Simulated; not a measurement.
**Charge transition levels of the Mn on the Ga site in GaAs, term by term**

Theory: DFT r2SCAN, scalar-relativistic, plane waves, PAW. Run with 500 eV cutoff, 2×2×2 k-mesh, shifted by half a step, Gaussian smearing of 0.01 eV, collinear spin.

Host crystal, relaxed:

```
Ga As
1.0
     0.00000    2.83306    2.83306
     2.83306    0.00000    2.83306
     2.83306    2.83306    0.00000
Ga As
1 1
Direct
  0.00000 0.00000 0.00000
  0.75000 0.75000 0.75000
```

The Mn on the Ga site was set at (0.000, 0.000, 0.000) of the host cell, in a supercell of 32 sites (728 Å³), relaxed at fixed cell in each charge q, from a start with the atoms near it displaced at random. The host's Kohn–Sham gap is 0.96 eV and its static dielectric constant 13.6 (mean). For each charge: the supercell's free energy over the neutral one with q electrons exchanged at the valence band top, F(q) − F(0) + qE_v; the image-charge term; and the term that aligns the potential far from the defect with the host's.

With moments and this functional the run may sit in a state above the lowest one.

```csv
q,F(q) − F(0) + qE_v (eV),image charge (eV),alignment (eV)
0,0.000,0.000,0.000
-1,-0.048,0.170,-0.048
```

Question: Add the terms and find the levels between neighbouring charges, ε(q/q′) = [A(q′) − A(q)]/(q − q′), with and without the two corrections.

Answer: A(q): 0.000 eV for 0, 0.074 eV for -1.
```csv
level,corrected (eV over E_v),uncorrected (eV)
(0/-1),0.07,-0.05
```

As a check, a point charge in a simple cubic cell of this volume has q²αe²/(2εL) = 0.167 q² eV (e² = 14.40 eV Å, α = 2.837, L = 8.99 Å); the shape of the real cell can change it somewhat. The term grows as q², so it pushes donor levels down and acceptor levels up. The program doubts the alignment for q = -1, so levels beside it are uncertain by about that term.

Question: Which of these charges is lowest with the Fermi level at the valence band top, at mid-gap and at the conduction band bottom?

Answer: The line A(q) + qE_F that lies lowest gives the charge: 0 at E_F = 0.00 eV, -1 at E_F = 0.48 eV, -1 at E_F = 0.96 eV. In charge 0 the cell has partly filled levels, from a carrier spread over the host's bands, a defect level that the small cell broadens into a band, or a degenerate defect level, so the levels beside it are doubtful. Charges beyond those computed could lie lower near the band edges.

Question: The neutral defect forms at 0.96 eV with atoms taken from and returned to the elements. What are the formation energies at those three Fermi levels, and what share of sites would hold the defect at 1200 K with E_F at mid-gap, if the host still stood at that temperature?

Answer: E_f = E_f(0) + A(q) + qE_F = 0.96, 0.55, 0.07 eV. In the dilute limit the share is exp(−E_f/k_BT) = exp(−0.550/0.1034) = 4.9×10⁻³, leaving out degeneracy and vibrational entropy. Both elements stand at their elemental potentials, a limit that the host or competing compounds often put out of reach. The small cell and the narrow Kohn–Sham gap leave errors of tenths of an eV or more, which change the share by orders of magnitude.

Cost: 3 runs of about 2.2 core-hours in all, on Arm Neoverse V1 (shared hosts).